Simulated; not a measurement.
## SnAs: the effect of functional

SnAs:

```
Sn As
1.0
     0.00000    2.84050    2.84050
     2.84050    0.00000    2.84050
     2.84050    2.84050    0.00000
Sn As
1 1
Cartesian
  0.0000 0.0000 0.0000
  2.8405 2.8405 2.8405
```

Alike in all runs:

* Program: an electronic-structure code
* Task: band structure
* Potentials or basis: all-electron LAPW, scalar-relativistic
* Cutoff: 228 eV (chosen from the basis error)
* Basis error allowed: 0.001 eV/atom
* k mesh: 8 × 8 × 8
* Occupations: fermi-dirac, width 0.05 eV
* Spin: no spin polarisation

```tsv
functional	pressure (GPa)
PBEsol	1.4
LDA	-0.3
r2SCAN	?
```

**Question.** What does the run with functional r2SCAN give?

**Answer.** Pressure 2.9 GPa.

Cost: 3 timed runs behind this (inputs of 2 atoms) took 9.9 to 13 s of wall time each, on one thread of Arm Neoverse V2. The hosts were shared, so the times are rough. The program was a development build.
